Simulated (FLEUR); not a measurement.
# ZrSe2 (P-3m1) in FLEUR: a series of runs, part 2 of 2

FLEUR MaX-R8.1 (later development tree). The steps go on from the part before.

### Step 9. Band structure, LDA, spin-orbit coupling, no magnetisation

Changes to inp.xml since step 7:

```diff
@@ -6,3 +6,3 @@
    <calculationSetup>
-      <cutoffs Kmax="4.69" Gmax="14.5" GmaxXC="14.5" numbands="0"/>
+      <cutoffs Kmax="4.54" Gmax="14.1" GmaxXC="14.1" numbands="150"/>
       <scfLoop itmax="60" minDistance="0.00001" maxIterBroyd="15" imix="Anderson" alpha="0.05" precondParam="0.0" spinf="2.0" sdNocoIR="T"/>
@@ -11,3 +11,3 @@
       <magnetism jspins="1"/>
-      <soc l_soc="F" theta="0.0" phi="0.0" spav="F"/>
+      <soc l_soc="T" theta="0.0" phi="0.0" spav="F"/>
       <expertModes spex="0" secvar="F"/>
@@ -24,3 +24,3 @@
       <xi:include xmlns:xi="http://www.w3.org/2001/XInclude" href="sym.xml"> </xi:include>
-      <bulkLattice scale="1.0196128224">
+      <bulkLattice scale="1.0">
          <bravaisMatrix>
@@ -34,3 +34,3 @@
       <species name="Zirconium (Zr)" element="Zr" atomicNumber="40">
-         <mtSphere radius="2.46" gridPoints="839" logIncrement="0.015"/>
+         <mtSphere radius="2.54" gridPoints="839" logIncrement="0.015"/>
          <atomicCutoffs lmax="10" lnonsphr="8"/>
@@ -50,3 +50,3 @@
       <species name="Selenium (Se)" element="Se" atomicNumber="34">
-         <mtSphere radius="2.09" gridPoints="715" logIncrement="0.017"/>
+         <mtSphere radius="2.16" gridPoints="715" logIncrement="0.017"/>
          <atomicCutoffs lmax="9" lnonsphr="7"/>
```

crystal.txt reads:

```
ZrSe2
&input cartesian=F /
3.7980000000  0.0000000000  0.0000000000
-1.8990000000  3.2891644836  0.0000000000
0.0000000000  0.0000000000  6.1920000000
1.8897261246
1.0 1.0 1.0

3
40 0.0000000000  0.0000000000  0.0000000000
34 0.6666666667  0.3333333333  0.7500000000
34 0.3333333333  0.6666666667  0.2500000000

&soc 0.0 0.0 /
&kpt div1=6 div2=6 div3=4 gamma=T /
```

Changes to inp.xml (bands) since step 2:

```diff
@@ -6,3 +6,3 @@
    <calculationSetup>
-      <cutoffs Kmax="4.54" Gmax="14.1" GmaxXC="14.1" numbands="0"/>
+      <cutoffs Kmax="4.54" Gmax="14.1" GmaxXC="14.1" numbands="150"/>
       <scfLoop itmax="60" minDistance="0.00001" maxIterBroyd="15" imix="Anderson" alpha="0.05" precondParam="0.0" spinf="2.0" sdNocoIR="T"/>
@@ -11,3 +11,3 @@
       <magnetism jspins="1"/>
-      <soc l_soc="F" theta="0.0" phi="0.0" spav="F"/>
+      <soc l_soc="T" theta="0.0" phi="0.0" spav="F"/>
       <expertModes spex="0" secvar="F"/>
```

Potentials or basis: all-electron, FLAPW.

Run with:

```bash
$ inpgen -f crystal.txt -profile fastHighL
$ # inp.xml edited to the form shown
$ fleur_MPI
$ fleur_MPI   # second run, on inp.xml (bands)
```

Run time: 6.7 min. Hardware: 1 thread of Arm Neoverse V2, shared host; peak memory 0.23 GiB.

It converged, with:

```yaml
Free_energy: -229927.4851 eV
Band_gap_on_the_k_mesh: 0.15 eV, indirect (least direct gap 0.83 eV)
Band_gap_along_the_path: 0.15 eV, indirect (least direct gap 0.83 eV)
Valence_electrons_inside_the_program's_atomic_spheres: Zr 9.72; Se 13.83 (radii Zr 2.54, Se 2.16 bohr)
```

Levels at the corners of the path, in eV from the valence-band top:
| point | band 41 | band 42 | band 43 | band 44 | band 45 | band 46 | band 47 | band 48 |
| --- | --- | --- | --- | --- | --- | --- | --- | --- |
| Γ | -0.03 | -0.03 | 0.00 | 0.00 | 0.83 | 0.83 | 0.84 | 0.84 |
| M | -2.31 | -2.31 | -1.48 | -1.48 | 0.35 | 0.35 | 2.29 | 2.29 |
| K | -2.45 | -2.45 | -1.88 | -1.88 | 1.46 | 1.46 | 2.34 | 2.34 |
| Γ | -0.03 | -0.03 | 0.00 | 0.00 | 0.83 | 0.83 | 0.84 | 0.84 |
| A | -0.50 | -0.50 | -0.20 | -0.20 | 0.80 | 0.80 | 0.81 | 0.81 |
| L | -1.31 | -1.31 | -0.99 | -0.99 | 0.15 | 0.15 | 2.28 | 2.28 |
| H | -2.16 | -2.16 | -2.12 | -2.12 | 1.53 | 1.53 | 1.94 | 1.94 |
| A | -0.50 | -0.50 | -0.20 | -0.20 | 0.80 | 0.80 | 0.81 | 0.81 |
| L | -1.31 | -1.31 | -0.99 | -0.99 | 0.15 | 0.15 | 2.28 | 2.28 |
| M | -2.31 | -2.31 | -1.48 | -1.48 | 0.35 | 0.35 | 2.29 | 2.29 |
| K | -2.45 | -2.45 | -1.88 | -1.88 | 1.46 | 1.46 | 2.34 | 2.34 |
| H | -2.16 | -2.16 | -2.12 | -2.12 | 1.53 | 1.53 | 1.94 | 1.94 |

Core levels (eV from the Fermi level):
| atom | levels |
| --- | --- |
| 1 Zr | 1s1/2 -17786.3, 2s1/2 -2460.4, 2p1/2 -2253.5, 2p3/2 -2167.8, 3s1/2 -398.5, 3p1/2 -321.4, 3p3/2 -307.8, 3d3/2 -171.4, 3d5/2 -168.9 |
| 2 Se | 1s1/2 -12473.3, 2s1/2 -1597.8, 2p1/2 -1434.2, 2p3/2 -1392.5, 3s1/2 -206.4, 3p1/2 -150.4, 3p3/2 -144.6 |
| 3 Se | 1s1/2 -12473.3, 2s1/2 -1597.8, 2p1/2 -1434.2, 2p3/2 -1392.5, 3s1/2 -206.4, 3p1/2 -150.4, 3p3/2 -144.6 |

Caveat: spin-orbit coupling is added in second variation on a limited number of bands.

### Step 10. Overview

| task | spin | k mesh | gmax | muffin-tin radii | max iterations | mixing factor | mixer | kmax | gap on the mesh (eV) |
| --- | --- | --- | --- | --- | --- | --- | --- | --- | --- |
| band structure | off | 8 × 8 × 5 | 14.1 1/bohr | Zr 2.54, Se 2.16 bohr | 60 | 0.05 | Anderson | 4.54 1/bohr | 0.33 |
| equation of state | off | 8 × 8 × 5 | 14.5 1/bohr | Zr 2.46, Se 2.09 bohr | - | - | - | 4.69 1/bohr | - |
| band structure | SOC, no magnetisation | 6 × 6 × 4 | 14.1 1/bohr | Zr 2.54, Se 2.16 bohr | 60 | 0.05 | Anderson | 4.54 1/bohr | 0.15 |

Alike in all rows: level LDA; potentials or basis all-electron, FLAPW; cell as given; smearing fermi-dirac 0.05 eV.

Caveats: spin-orbit coupling is added in second variation on a limited number of bands (some runs).

Compare energies only between runs with the same functional and basis.

### Step 11. Against experiment

Step 2. Against the measured gap of ZrSe2, 1.2 eV (indirect; quoted in “Stress-Tuned Optical Transitions in Layered 1T-MX2 (M= Hf, Zr, Sn; X= S, Se) Crystals”, 2022, arxiv:2210.12074), the calculated 0.29 eV is off by -0.91 eV. Spin-orbit coupling on Se, Zr is left out. The value is that of LDA, without temperature or zero-point motion. Semilocal functionals fall short of measured gaps as a rule.

Step 9. Measured gap of ZrSe2: 1.2 eV (indirect; quoted in “Stress-Tuned Optical Transitions in Layered 1T-MX2 (M= Hf, Zr, Sn; X= S, Se) Crystals”, 2022, arxiv:2210.12074). This calculation gives 0.15 eV (-1.05 eV). So large a miss can be the level of theory's own, or it may mean another phase, state or a wrong row. The value is that of LDA, without temperature or zero-point motion. Semilocal functionals fall short of measured gaps as a rule.
